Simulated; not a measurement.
## Structures of TiNi: which is lowest?

Plane-wave DFT with scalar-relativistic PAW potentials, cutoff 420 eV, Γ-centred meshes chosen by cell and gap, Gaussian smearing with energies taken to zero width. Every cell was relaxed (cell and atoms) in a run of its own, within the symmetry of its start. Functional: PBEsol.

Relaxed structures (starts from databases or built by putting these elements on another compound's sites):
A. P4/nmm, 4 atoms in the computed cell, a = 3.060 Å, c = 5.613 Å; sites (symmetry × multiplicity) Ti 4mm × 2, Ni 4mm × 2; start: built
B. P2_1/m, 4 atoms in the computed cell, a = 2.892 Å, b = 3.979 Å, c = 4.717 Å, β = 102.0°; sites (symmetry × multiplicity) Ti m × 2, Ni m × 2; start: database
C. P4/mmm, 2 atoms in the computed cell, a = 2.992 Å, c = 2.925 Å; sites (symmetry × multiplicity) Ti 4/mmm × 1, Ni 4/mmm × 1; start: database

Problem. Rank them by energy. Could pressure change the order?

Solution.
```csv
structure,group,E − E(lowest) (meV/atom),V (Å³/atom),gap on mesh (eV)
B,P2_1/m,0.0,13.27,0.00
C,P4/mmm,49,13.10,0.00
A,P4/nmm,99,13.14,0.00
```

B is lowest, 49 meV/atom under C. The two lowest differ in volume by under 3 %, too little for a first-order estimate of what pressure does to that pair (other pairs aren't weighed here); with rigid cells even 3 % in favour of the higher one would need about 20 GPa. Other structures may lie lower than all of these, and vibrations aren't counted.

Spin polarisation was left out, and a magnetic state may lie lower.

Timing: 3 timed runs behind this (PBEsol cell relaxation; inputs of 2 to 4 atoms) took 29 s to 6.5 min of wall time each, on one thread of Intel Xeon Platinum 8259CL (Skylake/Cascade Lake) or Intel Xeon Platinum 8488C (Sapphire Rapids), where recorded. Launch command: `dft run input.yaml --threads 1 --pin off --max-ram 2560MiB --backend cpu --events-out ev --progress --plain --runs-dir out`. Some hosts were shared, and the program was a development build.
